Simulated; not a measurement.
# P₂Ru: from supercell energies to defect levels (Cr on the Ru site)

Theory: DFT PBE, scalar-relativistic, plane waves, PAW. Run with 420 eV cutoff, 3×3×3 k-mesh, Gaussian smearing of 0.01 eV, collinear spin.

Host crystal, relaxed:

```
CELL_PARAMETERS angstrom
5.14091 0.00000 0.00000
0.00000 5.92178 0.00000
0.00000 0.00000 2.89962
ATOMIC_POSITIONS crystal
P 0.33766 0.87256 0.50000
P 0.66234 0.12744 0.50000
P 0.16234 0.37256 0.00000
P 0.83766 0.62744 0.00000
Ru 0.50000 0.50000 0.50000
Ru 0.00000 0.00000 0.00000
```

The Cr on the Ru site was set at (0.500, 0.500, 0.500) of the host cell, in a supercell of 48 sites (706 Å³), relaxed at fixed cell in each charge q. The host's Kohn–Sham gap is 0.49 eV and its static dielectric constant 32.1 (mean). For each charge: the supercell's free energy over the neutral one with q electrons exchanged at the valence band top, F(q) − F(0) + qE_v; the image-charge term; and the term that aligns the potential far from the defect with the host's.

```csv
q,F(q) − F(0) + qE_v (eV),image charge (eV),alignment (eV)
+1,0.308,0.073,-0.183
0,0.000,0.000,0.000
```

Question: Add the terms and find the levels between neighbouring charges, ε(q/q′) = [A(q′) − A(q)]/(q − q′), with and without the two corrections.

Answer: A(q): 0.198 eV for +1, 0.000 eV for 0.
| level | corrected (eV over E_v) | uncorrected (eV) |
| --- | --- | --- |
| (+1/0) | -0.20 | -0.31 |

As a check, a point charge in a simple cubic cell of this volume has q²αe²/(2εL) = 0.072 q² eV (e² = 14.40 eV Å, α = 2.837, L = 8.91 Å); the shape of the real cell and the anisotropy of ε can change it somewhat. The term grows as q², so it pushes donor levels down and acceptor levels up.

Question: Which of these charges is lowest with the Fermi level at the valence band top, at mid-gap and at the conduction band bottom?

Answer: The line A(q) + qE_F that lies lowest gives the charge: 0 at E_F = 0.00 eV, 0 at E_F = 0.24 eV, 0 at E_F = 0.49 eV. (+1/0) falls outside this Kohn–Sham gap, so the change of charge isn't reached within it; the real gap is usually wider and may hold a localised level, while a level that comes from a carrier in the host's bands only marks the band edge and moves with it. In charge +1 the cell has partly filled levels, from a carrier spread over the host's bands, a defect level that the small cell broadens into a band, or a degenerate defect level that the symmetric start can't split, so the levels beside it are doubtful. In charge +1 the extra carrier may sit in the host's bands, sampled away from their edge; a term of -0.20 eV would put the level beside it at that edge (it also undoes corrections that don't apply to a spread carrier) and isn't included above. Charges beyond those computed could lie lower near the band edges.

Question: The neutral defect forms at 0.87 eV with atoms taken from and returned to the elements. What are the formation energies at those three Fermi levels, and what share of sites would hold the defect at 1200 K with E_F at mid-gap, if the host still stood at that temperature?

Answer: E_f = E_f(0) + A(q) + qE_F = 0.87, 0.87, 0.87 eV. In the dilute limit the share is exp(−E_f/k_BT) = exp(−0.871/0.1034) = 2.2×10⁻⁴, leaving out degeneracy and vibrational entropy. Both elements stand at their elemental potentials, a limit that the host or competing compounds often put out of reach. The small cell and the narrow Kohn–Sham gap leave errors of tenths of an eV or more, which change the share by orders of magnitude.

2 further runs of this set didn't finish or converge.

Run times: 6 of the runs behind this (inputs of 2 to 48 atoms) took 5.1 s to 5.5 min of wall time each (median 54 s), on 1 to 4 threads of Arm Neoverse N1 or Intel Xeon 6975P-C (Granite Rapids), where recorded. Of these: PBE single point, 91 s on 4 threads; PBE relaxation (2 runs), 3 to 5.5 min each on 4 threads. Launch command of the longest: `dft run input.yaml --threads 4 --pin off --max-ram 6144MiB --backend cpu --events-out ev --progress --plain --runs-dir out`. This isn't a like-for-like benchmark. Some machines were shared, and the program was a development build.
